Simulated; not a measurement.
Input deck for the program, then the block of the output on the nuclei.

The cell is a computed structure from the Materials Project (it need not be an observed phase).

```yaml
crystal:
  lattice:
    - [6.7929959101, 0.0, 0.0]
    - [-3.3964979551, 5.882907026, 0.0]
    - [0.0, 0.0, 5.717325]
  atoms:
    - { symbol: Rb, position: [0.6666666667, 0.3333333333, 0.794953] }
    - { symbol: Rb, position: [0.3333333333, 0.6666666667, 0.205047] }
    - { symbol: Sn, position: [0.0, 0.0, 0.0] }
    - { symbol: H, position: [0.265369, 0.415137, 0.783089] }
    - { symbol: H, position: [0.149768, 0.734631, 0.783089] }
    - { symbol: H, position: [0.584863, 0.850232, 0.783089] }
    - { symbol: H, position: [0.734631, 0.584863, 0.216911] }
    - { symbol: H, position: [0.850232, 0.265369, 0.216911] }
    - { symbol: H, position: [0.415137, 0.149768, 0.216911] }
    - { symbol: H, position: [0.054635, 0.254996, 0.611076] }
    - { symbol: H, position: [0.200361, 0.945365, 0.611076] }
    - { symbol: H, position: [0.745004, 0.799639, 0.611076] }
    - { symbol: H, position: [0.945365, 0.745004, 0.388924] }
    - { symbol: H, position: [0.799639, 0.054635, 0.388924] }
    - { symbol: H, position: [0.254996, 0.200361, 0.388924] }
    - { symbol: "N", position: [0.092323, 0.305523, 0.782315] }
    - { symbol: "N", position: [0.2132, 0.907677, 0.782315] }
    - { symbol: "N", position: [0.694477, 0.7868, 0.782315] }
    - { symbol: "N", position: [0.907677, 0.694477, 0.217685] }
    - { symbol: "N", position: [0.7868, 0.092323, 0.217685] }
    - { symbol: "N", position: [0.305523, 0.2132, 0.217685] }
kpoints:
  mp_grid: { grid: [5, 5, 5] }
scf:
  occupations: { method: fermi_dirac, width: 0.02 }
hamiltonian:
  xc: r2scan
  pseudopotentials: { kind: paw }
output:
  forces: true
  stress: true
  populations: true
  efg:
    quadrupole_moments_barn: { Rb: 0.1335, Sn: -0.132, H: 0.00285783, "N": 0.02044 }
    contact_densities: true
  write_density: true
  write_potential: true
  elf: true
  volumetric_format: npy
```

The quadrupole moment typed for Sn is that of the 23.9 keV Mössbauer state of ¹¹⁹Sn; the ground state has I = 1/2 and no quadrupole moment.

```sh
dft run input.yaml --threads 1 --pin off --max-ram 2560MiB --backend cpu --events-out ev --progress --plain --runs-dir out
```

Of the output, the block on the nuclei alone is shown; the set-up, the SCF iterations, energies, forces and stress are cut. One atom of each set with nearly equal values is shown.

```
--- PAW observables at the nuclei: V_zz in 10²¹ V/m², potentials from the cell's mean, atoms counted from 1 ---
  atom   1  Rb V_zz =    +6.134483   η = 0.0000   by run symmetry: allowed   C_q = +19.8022 MHz
            electrostatic potential = -5302.858490 V   contact ρ = 361686.928920 e/Å³
  atom   3  Sn V_zz =    -1.870231   η = 0.0000   by run symmetry: allowed   C_q = +5.9693 MHz
            electrostatic potential = -8166.730964 V   contact ρ = 1235468.437171 e/Å³
  atom   4  H  V_zz =    +3.452219   η = 0.1113   by run symmetry: allowed   C_q = +0.2386 MHz
            electrostatic potential = -38.013383 V   contact ρ = 3.118717 e/Å³
  atom  10  H  V_zz =    +3.600037   η = 0.1104   by run symmetry: allowed   C_q = +0.2488 MHz
            electrostatic potential = -37.971337 V   contact ρ = 3.157542 e/Å³
  atom  16  N  V_zz =    -6.663862   η = 0.6262   by run symmetry: allowed   C_q = -3.2935 MHz
            electrostatic potential = -510.656461 V   contact ρ = 1410.235959 e/Å³
```

The run took 53 s of wall time (53 s of CPU time) and 1.2 GiB at its peak, on 1 thread of Intel Xeon Platinum 8259CL CPU @ 2.50GHz (Skylake/Cascade Lake) (x86_64; 16 cores open to the job, memory cap 2.5 GiB, no GPU), a shared host with a load of 0.4 a core.

The largest force is 0.4 eV/Å, so the atoms aren't at the calculated equilibrium and relaxing them would move these values. Without spin–orbit coupling (the program notes it for Rb and Sn) the gradients can shift by some per cent, and by up to a factor of two, as the program warns. With these PAW files V_zz is typically within 2 to 3 % of all-electron values, but misses above 10 % occur on Sn.
